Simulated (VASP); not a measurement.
Write the native input for VASP 6.6.1 that does the following.

* Task: relaxation of cell and atoms
* Functional: optB88-vdW
* Potentials or basis: VASP PAW PBE potentials, release 64 (In_d, As)
* Cutoff: 600 eV
* k mesh: 7 × 7 × 4
* Occupations: fermi-dirac, width 0.05 eV
* Spin: no spin polarisation
* Further INCAR settings: ALGO = Fast; EDIFF = 1e-07; IBRION = 2; EDIFFG = -0.005; NSW = 40; ISIF = 3

The structure of InAs lies in POSCAR:

```
InAs
1.0
    4.3113997005      0.0000000000      0.0000000000
   -2.1556998503      3.7337816665      0.0000000000
    0.0000000000      0.0000000000      7.0887855800
In As
2 2
Direct
    0.3333333333      0.6666666667      0.0005881400
    0.6666666667      0.3333333333      0.5005881400
    0.3333333333      0.6666666667      0.3749118600
    0.6666666667      0.3333333333      0.8749118600
```

Measurements of this composition are mostly on another form, of space group No. 216.

These files were run (other wordings do the same):

INCAR

```
AGGAC    = 0.0          
ALGO     = Fast           # electronic algorithm
EDIFF    = 1E-7           # SCF threshold, eV
EDIFFG   = -0.005         # ionic threshold
ENCUT    = 600            # plane-wave cutoff, eV
GGA      = BO             # functional
IBRION   = 2              # ionic algorithm
ISIF     = 3              # what is computed and relaxed
ISMEAR   = -1             # smearing method
LASPH    = T              # aspherical terms in the spheres
LCHARG   = F              # write CHGCAR
LREAL    = F              # projectors in reciprocal space
LUSE_VDW = T            
LWAVE    = F              # write WAVECAR
NELM     = 100            # most SCF steps
NSW      = 40             # ionic steps
PARAM1   = 0.1833333333 
PARAM2   = 0.22         
PREC     = Accurate       # precision mode
SIGMA    = 0.05           # smearing width, eV
```

KPOINTS

```
k-points
0
Gamma
  7 7 4
```

Potentials or basis: VASP PAW PBE potentials, release 64 (In_d, As).

Run with:

```sh
$ cat potpaw_PBE.64/In_d/POTCAR potpaw_PBE.64/As/POTCAR > POTCAR
$ mpirun -np 1 vasp_std > vasp.out
```

Results of the run:

| Quantity | Value |
| --- | --- |
| Relaxed volume | 29.50 Å³/atom |
| Relaxed cell | a = 4.358 Å, b = 4.358 Å, c = 7.174 Å, α = 90.00°, β = 90.00°, γ = 120.00° |
| Space group after relaxing (to 0.05 Å) | P6_3mc (No. 186) |
| Energy gained by relaxing | 5.4 meV/atom |
| Ionic steps | 7 |
| Pressure after relaxing | 0.0 GPa |
| Largest force after relaxing | 0.003 eV/Å |
| Band gap on the k mesh | none (metal or under the smearing width) |

Caveat: the PAW data sets were made with another functional, which shifts forces and pressure a little; this crystal is a semiconductor, whose small gap the functional closes, so the metal is an error of the method.

Run time: 18 min on 1 thread of Intel(R) Xeon(R) Platinum 8488C (Sapphire Rapids) (shared host), peak memory 0.69 GiB.
